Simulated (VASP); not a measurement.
# Sr3SnO (Pm-3m) in VASP: further runs

One crystal, Sr3SnO, is run at these levels: PBE, vdW-DF-cx, optB88-vdW; tasks: relaxation of cell and atoms, single point.

Program: VASP 6.6.1. These are calculated values, not measurements. Logs are shortened: lines on timing, memory, paths and dates and some standing lists are left out, and cuts for length are marked.

**1. The structure**

The structure is cubic, space group Pm-3m (No. 221). Conventional cell: a = 5.120 Å, b = 5.120 Å, c = 5.120 Å, α = 90.00°, β = 90.00°, γ = 90.00°. Sn (site symmetry m-3m) is surrounded by 12 Sr at 3.62 Å. Sr (site symmetry 4/mmm) is surrounded by 2 O at 2.56 Å. Around O (site symmetry m-3m) lie 6 Sr at 2.56 Å.

**2. Relaxation of cell and atoms, PBE**

INCAR reads:

```
SYSTEM = Sr3SnO
  PREC = Accurate
  ENCUT = 600
  EDIFF = 1E-6
  ISMEAR = -1
  SIGMA = 0.05
  LREAL = .False.
  LASPH = .True.
  NELM = 80
  ALGO = Normal
  ISIF = 3
  LWAVE = .False.
  LCHARG = .False.
  GGA = PE
  IBRION = 2
  NSW = 60
  EDIFFG = -0.01
```

KPOINTS reads:

```
regular mesh
0
Gamma
  5 5 5
  0 0 0
```

POSCAR reads:

```
Sr3SnO
1.0
    5.1200000000      0.0000000000      0.0000000000
    0.0000000000      5.1200000000      0.0000000000
    0.0000000000      0.0000000000      5.1200000000
Sn Sr O
1 3 1
Direct
    0.0000000000      0.0000000000      0.0000000000
    0.5000000000      0.5000000000      0.0000000000
    0.5000000000      0.0000000000      0.5000000000
    0.0000000000      0.5000000000      0.5000000000
    0.5000000000      0.5000000000      0.5000000000
```

Potentials or basis: VASP PAW PBE potentials, release 54 (Sn_d, Sr_sv, O).

Launch:

```bash
$ cat potpaw_PBE.54/Sn_d/POTCAR potpaw_PBE.54/Sr_sv/POTCAR potpaw_PBE.54/O/POTCAR > POTCAR
$ mpirun -np 1 vasp_std > vasp.out
```

OUTCAR:

```text
SYSTEM = Sr3SnO
   PREC = Accurate
   ENCUT = 600
   EDIFF = 1E-6
   ISMEAR = -1
   LREAL = .False.
   LASPH = .True.
   NELM = 80
   ISIF = 3
   GGA = PE
   IBRION = 2
   NSW = 60
   EDIFFG = -0.01

 ion  position               nearest neighbor table
   1  0.000  0.000  0.000-   2 3.62   3 3.62   4 3.62   3 3.62   4 3.62   2 3.62   4 3.62   4 3.62
                             2 3.62   3 3.62   3 3.62   2 3.62
   2  0.500  0.500  0.000-   5 2.56   5 2.56   4 3.62   1 3.62   3 3.62   4 3.62   3 3.62   1 3.62
                             3 3.62   3 3.62   1 3.62   4 3.62   4 3.62   1 3.62
   3  0.500  0.000  0.500-   5 2.56   5 2.56   4 3.62   1 3.62   1 3.62   2 3.62   2 3.62   4 3.62
                             2 3.62   2 3.62   1 3.62   4 3.62   1 3.62   4 3.62
   4  0.000  0.500  0.500-   5 2.56   5 2.56   3 3.62   1 3.62   1 3.62   2 3.62   1 3.62   3 3.62
                             1 3.62   2 3.62   3 3.62   2 3.62   2 3.62   3 3.62
   5  0.500  0.500  0.500-   2 2.56   3 2.56   4 2.56   2 2.56   3 2.56   4 2.56

  LATTYP: Found a simple cubic cell.
 ALAT       =     5.1200000000

  Lattice vectors:

 A1 = (   5.1200000000,   0.0000000000,   0.0000000000)
 A2 = (   0.0000000000,   5.1200000000,   0.0000000000)
 A3 = (   0.0000000000,   0.0000000000,   5.1200000000)

Analysis of symmetry for initial positions (statically):
=====================================================================
 Subroutine PRICEL returns:
 Original cell was already a primitive cell.

 Routine SETGRP: Setting up the symmetry group for a
 simple cubic supercell.

 Subroutine GETGRP returns: Found 48 space group operations
 (whereof 48 operations were pure point group operations)
 out of a pool of 48 trial point group operations.

The static configuration has the point symmetry O_h .

Analysis of symmetry for dynamics (positions and initial velocities):
=====================================================================
 Subroutine PRICEL returns:
 Original cell was already a primitive cell.

 Routine SETGRP: Setting up the symmetry group for a
 simple cubic supercell.

 Subroutine GETGRP returns: Found 48 space group operations
 (whereof 48 operations were pure point group operations)
 out of a pool of 48 trial point group operations.

The dynamic configuration has the point symmetry O_h .

 Subroutine INISYM returns: Found 48 space group operations
 (whereof 48 operations are pure point group operations),
 and found     1 'primitive' translations

----------------------------------------------------------------------------------------

                                     Primitive cell

  volume of cell :     134.2177

  direct lattice vectors                    reciprocal lattice vectors
     5.120000000  0.000000000  0.000000000     0.195312500  0.000000000  0.000000000
     0.000000000  5.120000000  0.000000000     0.000000000  0.195312500  0.000000000
     0.000000000  0.000000000  5.120000000     0.000000000  0.000000000  0.195312500

  length of vectors
     5.120000000  5.120000000  5.120000000     0.195312500  0.195312500  0.195312500

  position of ions in fractional coordinates (direct lattice)
     0.000000000  0.000000000  0.000000000
     0.500000000  0.500000000  0.000000000
     0.500000000  0.000000000  0.500000000
     0.000000000  0.500000000  0.500000000
     0.500000000  0.500000000  0.500000000

  ion indices of the primitive-cell ions
   primitive index   ion index
                 1           1
                 2           2
                 3           3
                 4           4
                 5           5

----------------------------------------------------------------------------------------

 KPOINTS: regular mesh

Automatic generation of k-mesh.
 Grid dimensions read from file:
 generate k-points for:    5    5    5

 Generating k-lattice:

  Cartesian coordinates                     Fractional coordinates (reciprocal lattice)
     0.039062500  0.000000000  0.000000000     0.200000000  0.000000000  0.000000000
     0.000000000  0.039062500  0.000000000     0.000000000  0.200000000  0.000000000
     0.000000000  0.000000000  0.039062500     0.000000000  0.000000000  0.200000000

  Length of vectors
     0.039062500  0.039062500  0.039062500

  Shift w.r.t. Gamma in fractional coordinates (k-lattice)
     0.000000000  0.000000000  0.000000000

 Subroutine IBZKPT returns following result:
 ===========================================

 Found     10 irreducible k-points:

 Following reciprocal coordinates:
            Coordinates               Weight
  0.000000  0.000000  0.000000      1.000000
  0.200000  0.000000  0.000000      6.000000
  0.400000  0.000000  0.000000      6.000000
  0.200000  0.200000  0.000000     12.000000
  0.400000  0.200000  0.000000     24.000000
  0.400000  0.400000  0.000000     12.000000
  0.200000  0.200000  0.200000      8.000000
  0.400000  0.200000  0.200000     24.000000
  0.400000  0.400000  0.200000     24.000000
  0.400000  0.400000  0.400000      8.000000
   k-points           NKPTS =     10   k-points in BZ     NKDIM =     10   number of bands    NBANDS=     30
   number of dos      NEDOS =    301   number of ions     NIONS =      5
   total plane-waves  NPLWV =  74088
   dimension x,y,z NGX =    42 NGY =   42 NGZ =   42
   dimension x,y,z NGXF=    84 NGYF=   84 NGZF=   84
   ions per type =               1   3   1
   NGX,Y,Z   is equivalent  to a cutoff of  13.64, 13.64, 13.64 a.u.
   NGXF,Y,Z  is equivalent  to a cutoff of  27.27, 27.27, 27.27 a.u.
 SYSTEM =  Sr3SnO
   PREC   = accura    normal or accurate (medium, high low for compatibility)
   ISTART =      0    job   : 0-new  1-cont  2-samecut
   ICHARG =      2    charge: 1-file 2-atom 10-const
   ISPIN  =      1    spin polarized calculation?
   LNONCOLLINEAR =      F non collinear calculations
   LSORBIT =      F    spin-orbit coupling
   LASPH  =      T    aspherical Exc in radial PAW
   ENCUT  =  600.0 eV  44.10 Ry    6.64 a.u.  10.23 10.23 10.23*2*pi/ulx,y,z
   NELM   =     80;   NELMIN=  2; NELMDL= -5     # of ELM steps
   EDIFF  = 0.1E-05   stopping-criterion for ELM
   LREAL  =      F    real-space projection
   EDIFFG = -.1E-01   stopping-criterion for IOM
   NSW    =     60    number of steps for IOM
   IBRION =      2    ionic relax: 0-MD 1-quasi-New 2-CG
   NFREE  =      1    steps in history (QN), initial steepest desc. (CG)
   ISIF   =      3    stress and relaxation
   ISYM   =      2    0-nonsym 1-usesym 2-fastsym
   POTIM  = 0.5000    time-step for ionic-motion
   TEBEG  =    0.0;   TEEND  =   0.0 temperature during run
   PSTRESS=    0.0 pullay stress
   NELECT =      50.0000    total number of electrons
   NUPDOWN=      -1.0000    fix difference up-down
   EMIN   =  10.00;   EMAX   =-10.00  energy-range for DOS
   EFERMI =   0.00;   METHOD = LEGACY
   ISMEAR =    -1;   SIGMA  =   0.05  broadening in eV -4-tet -1-fermi 0-gaus
   EFERMI_NEDOS =   21; number of points for ismear=-14 and -15
   IALGO  =     38    algorithm
   IMIX   =      4    mixing-type and parameters
     AMIX     =   0.40;   BMIX     =  1.00
     AMIX_MAG =   1.60;   BMIX_MAG =  1.00
  volume/ion in A,a.u.               =      26.84       181.15
  Fermi-wavevector in a.u.,A,eV,Ry     =   1.177954  2.226010 18.879102  1.387575
  Thomas-Fermi vector in A             =   2.314291
   LORBIT       =      0    0 simple, 1 ext, 2 COOP (PROOUT), +10 PAW based schemes
   GGA     = PE    functional components
   LHFCALC =     F    Hartree Fock is set to
   AEXX    =    0.0000 exact exchange contribution
   IVDW    =     0    specifies the selected vdW correction
   LEPSILON=     F    determine dielectric tensor
   LRPA    =     F    only Hartree local field effects (RPA)
 conjugate gradient relaxation of ions
 non-spin polarized calculation
  energy-cutoff  :      600.00
  volume of cell :      134.22
 maximum number of plane-waves:      4505
 NGX is ok and might be reduce to    42
   NGX = 21   NGY = 21   NGZ = 21

--------------------------------------- Ionic step        1  -------------------------------------------

 number of electron      49.9999987 magnetization

 Free energy of the ion-electron system (eV)
  ---------------------------------------------------
  ext. energy  EPLUGINS =         0.00000000
  ---------------------------------------------------
  free energy    TOTEN  =       -21.22740066 eV

  energy without entropy =      -21.22479998  energy(sigma->0) =      -21.22610032

------------------------ aborting loop because EDIFF is reached ----------------------------------------

  FORCE on cell =-STRESS in cart. coord.  units (eV):
  Direction    XX          YY          ZZ          XY          YZ          ZX
  --------------------------------------------------------------------------------------
  -------------------------------------------------------------------------------------
  Total        1.3676803      1.3676803      1.3676803      0.0000000      0.0000000      0.0000000
  in kB       16.3262067     16.3262067     16.3262067      0.0000000      0.0000000      0.0000000
  external PRESSURE =      16.3262067 kB  Pullay stress =       0.0000000 kB

 VOLUME and BASIS-vectors are now :
 -----------------------------------------------------------------------------
  energy-cutoff  :      600.00
  volume of cell :      134.22
      direct lattice vectors                 reciprocal lattice vectors
     5.120000000  0.000000000  0.000000000     0.195312500  0.000000000  0.000000000
     0.000000000  5.120000000  0.000000000     0.000000000  0.195312500  0.000000000
     0.000000000  0.000000000  5.120000000     0.000000000  0.000000000  0.195312500

 POSITION                                       TOTAL-FORCE (eV/Angst)
 -----------------------------------------------------------------------------------
      0.00000      0.00000      0.00000         0.000000      0.000000      0.000000
      2.56000      2.56000      0.00000         0.000000      0.000000      0.000000
      2.56000      0.00000      2.56000         0.000000      0.000000      0.000000
      0.00000      2.56000      2.56000         0.000000      0.000000      0.000000
      2.56000      2.56000      2.56000         0.000000      0.000000      0.000000
 -----------------------------------------------------------------------------------
    total drift:                                0.000000     -0.000000     -0.000000

  FREE ENERGIE OF THE ION-ELECTRON SYSTEM (eV)
  ---------------------------------------------------
  free  energy   TOTEN  =       -21.2274006616 eV
[... 26 lines left out ...]
 POSITION                                       TOTAL-FORCE (eV/Angst)
 -----------------------------------------------------------------------------------
      0.00000      0.00000      0.00000         0.000000      0.000000      0.000000
      2.59378      2.59378      0.00000         0.000000      0.000000      0.000000
      2.59378      0.00000      2.59378        -0.000000      0.000000      0.000000
     -0.00000      2.59378      2.59378        -0.000000      0.000000      0.000000
      2.59378      2.59378      2.59378        -0.000000      0.000000      0.000000
 -----------------------------------------------------------------------------------
    total drift:                                0.000000     -0.000000     -0.000000

  FREE ENERGIE OF THE ION-ELECTRON SYSTEM (eV)
  ---------------------------------------------------
  free  energy   TOTEN  =       -21.2501053737 eV

  energy  without entropy=      -21.2475830557  energy(sigma->0) =      -21.24884421

--------------------------------------- Ionic step        3  -------------------------------------------

 number of electron      49.9999987 magnetization

 Free energy of the ion-electron system (eV)
  ---------------------------------------------------
  ext. energy  EPLUGINS =         0.00000000
  ---------------------------------------------------
  free energy    TOTEN  =       -21.25056832 eV

  energy without entropy =      -21.24804228  energy(sigma->0) =      -21.24930530

 E-fermi :   4.2562     XC(G=0):  -9.2046

 val. band max:        4.0963369319   @ k =   0.0000   0.0000   0.0000
 cond. band min:       4.3038757968   @ k =   0.0000   0.0000   0.0000
 fundamental gap:      0.2075388649
 Fermi energy:         4.2562115677

 k-point     1 :       0.0000    0.0000    0.0000
  band No.  band energies     occupation
      1     -31.7701      2.00000
      2     -31.6604      2.00000
      3     -31.6604      2.00000
      4     -16.2431      2.00000
      5     -16.2431      2.00000
      6     -16.2431      2.00000
[... 22 lines left out ...]
     29       4.8671      0.00001
     30       4.8671      0.00001
[... 308 lines left out ...]
 VOLUME and BASIS-vectors are now :
 -----------------------------------------------------------------------------
  energy-cutoff  :      600.00
  volume of cell :      138.91
      direct lattice vectors                 reciprocal lattice vectors
     5.178946327  0.000000000  0.000000000     0.193089470  0.000000000  0.000000000
     0.000000000  5.178946327  0.000000000    -0.000000000  0.193089470 -0.000000000
    -0.000000000  0.000000000  5.178946327    -0.000000000  0.000000000  0.193089470

 POSITION                                       TOTAL-FORCE (eV/Angst)
 -----------------------------------------------------------------------------------
      0.00000      0.00000      0.00000         0.000000      0.000000      0.000000
      2.58947      2.58947      0.00000         0.000000      0.000000      0.000000
      2.58947      0.00000      2.58947        -0.000000      0.000000      0.000000
     -0.00000      2.58947      2.58947        -0.000000      0.000000      0.000000
      2.58947      2.58947      2.58947        -0.000000      0.000000      0.000000
 -----------------------------------------------------------------------------------
    total drift:                                0.000000     -0.000000     -0.000000

  FREE ENERGIE OF THE ION-ELECTRON SYSTEM (eV)
  ---------------------------------------------------
  free  energy   TOTEN  =       -21.2505683247 eV

  energy  without entropy=      -21.2480422817  energy(sigma->0) =      -21.24930530

 reached required accuracy - stopping structural energy minimisation
```

Run time: 90 s. Hardware: 1 thread of Intel Xeon Platinum 8488C (Sapphire Rapids), shared host; peak memory 0.29 GiB.

What came out:

- Free energy: -21.2506 eV
- Relaxed volume: 27.78 Å³/atom
- Relaxed cell: a = 5.179 Å, b = 5.179 Å, c = 5.179 Å, α = 90.00°, β = 90.00°, γ = 90.00°
- Space group after relaxing (to 0.05 Å): Pm-3m (No. 221)
- Energy gained by relaxing: 4.6 meV/atom
- Ionic steps: 3
- Pressure after relaxing: 0.0 GPa
- Band gap on the k mesh: none (metal or under the smearing width)

Step by step:
```csv
step,energy change (eV),largest force (eV/Å),pressure (GPa),volume (Å³)
1,0.0000,0.0000,1.63,134.22
2,-0.0227,0.0000,-0.21,139.60
3,-0.0232,0.0000,0.00,138.91
```

Final structure:
```cif
data_structure
_symmetry_space_group_name_H-M 'P 1'
_symmetry_Int_Tables_number 1
_cell_length_a 5.1789
_cell_length_b 5.1789
_cell_length_c 5.1789
_cell_angle_alpha 90.000
_cell_angle_beta 90.000
_cell_angle_gamma 90.000
_cell_volume 138.91
loop_
_atom_site_label
_atom_site_type_symbol
_atom_site_fract_x
_atom_site_fract_y
_atom_site_fract_z
_atom_site_occupancy
Sn1 Sn 0.00000 0.00000 0.00000 1
Sr1 Sr 0.50000 0.50000 0.00000 1
Sr2 Sr 0.50000 0.00000 0.50000 1
Sr3 Sr 0.00000 0.50000 0.50000 1
O1 O 0.50000 0.50000 0.50000 1
```

PBE usually gives volumes a little too large and moduli too small. Zero-point motion and thermal expansion aren't in these numbers.

**3. Relaxation of cell and atoms, PBE**

INCAR reads:

```
  PREC = Accurate
  ENCUT = 580
  EDIFF = 1E-6
  ISMEAR = -1
  SIGMA = 0.05
  LREAL = False
  LASPH = True
  NELM = 60
  ALGO = Fast
  ISIF = 3
  LWAVE = False
  LCHARG = False
  GGA = PE
  IBRION = 2
  NSW = 40
  EDIFFG = -0.01
```

KPOINTS reads:

```
regular mesh
0
Gamma
  5 5 5
```

POSCAR is that of step 2.

Potentials or basis: VASP PAW PBE potentials, release 54 (Sn, Sr_sv, O).

Launch:

```bash
$ cat potpaw_PBE.54/Sn/POTCAR potpaw_PBE.54/Sr_sv/POTCAR potpaw_PBE.54/O/POTCAR > POTCAR
$ mpirun -np 1 vasp_std > vasp.out
```

It took 2.6 min on 1 thread of Intel Xeon Platinum 8488C (Sapphire Rapids), shared host; peak memory 0.26 GiB.

Results (log left out):

* Free energy: -21.2126 eV
* Relaxed volume: 27.83 Å³/atom
* Relaxed cell: a = 5.182 Å, b = 5.182 Å, c = 5.182 Å, α = 90.00°, β = 90.00°, γ = 90.00°
* Space group after relaxing (to 0.05 Å): Pm-3m (No. 221)
* Energy gained by relaxing: 5.1 meV/atom
* Ionic steps: 3
* Pressure after relaxing: 0.0 GPa
* Band gap on the k mesh: none (metal or under the smearing width)

Step by step:
| step | energy change (eV) | largest force (eV/Å) | pressure (GPa) | volume (Å³) |
| --- | --- | --- | --- | --- |
| 1 | 0.0000 | 0.0000 | 1.71 | 134.22 |
| 2 | -0.0249 | 0.0000 | -0.22 | 139.85 |
| 3 | -0.0254 | 0.0000 | 0.00 | 139.14 |

Final structure:
```cif
data_structure
_symmetry_space_group_name_H-M 'P 1'
_symmetry_Int_Tables_number 1
_cell_length_a 5.1818
_cell_length_b 5.1818
_cell_length_c 5.1818
_cell_angle_alpha 90.000
_cell_angle_beta 90.000
_cell_angle_gamma 90.000
_cell_volume 139.14
loop_
_atom_site_label
_atom_site_type_symbol
_atom_site_fract_x
_atom_site_fract_y
_atom_site_fract_z
_atom_site_occupancy
Sn1 Sn 0.00000 0.00000 0.00000 1
Sr1 Sr 0.50000 0.50000 0.00000 1
Sr2 Sr 0.50000 0.00000 0.50000 1
Sr3 Sr 0.00000 0.50000 0.50000 1
O1 O 0.50000 0.50000 0.50000 1
```

Levels at points of the mesh, in eV from the Fermi level:
```
           k point  band 18  band 19  band 20  band 21  band 22  band 23
(0.00, 0.00, 0.00)    -0.17    -0.17     0.05     0.05     0.05     0.61
```

**4. Single point, PBE**

INCAR reads:

```
SYSTEM = Sr3SnO
PREC = Accurate
ENCUT = 520
EDIFF = 1E-7
ISMEAR = 0
SIGMA = 0.013000000000000001
LREAL = .False.
LASPH = .True.
NELM = 60
ALGO = Normal
ISIF = 2
LWAVE = .False.
LCHARG = .False.
GGA = PE
NBANDS = 33
```

KPOINTS reads:

```
regular mesh
0
Gamma
  5 5 5
  0 0 0
```

POSCAR is that of step 3.

Potentials or basis: VASP PAW PBE potentials, release 64 (Sn_d, Sr_sv, O).

Launch:

```bash
$ cat potpaw_PBE.64/Sn_d/POTCAR potpaw_PBE.64/Sr_sv/POTCAR potpaw_PBE.64/O/POTCAR > POTCAR
$ mpirun -np 1 vasp_std > vasp.out
```

Wall time 53 s (1 thread of Intel Xeon Platinum 8488C (Sapphire Rapids), shared host); peak memory 0.26 GiB.

Results (log left out):

* Free energy: -21.2240 eV
* Pressure: 1.7 GPa
* Band gap on the k mesh: none (metal or under the smearing width)

Levels at points of the mesh, in eV from the Fermi level:
| k point | band 22 | band 23 | band 24 | band 25 | band 26 | band 27 | band 28 | band 29 |
| --- | --- | --- | --- | --- | --- | --- | --- | --- |
| (0.00, 0.00, 0.00) | -3.59 | -0.27 | -0.27 | 0.00 | 0.00 | 0.00 | 0.50 | 0.50 |

(Part 1 of 2 ends here.)
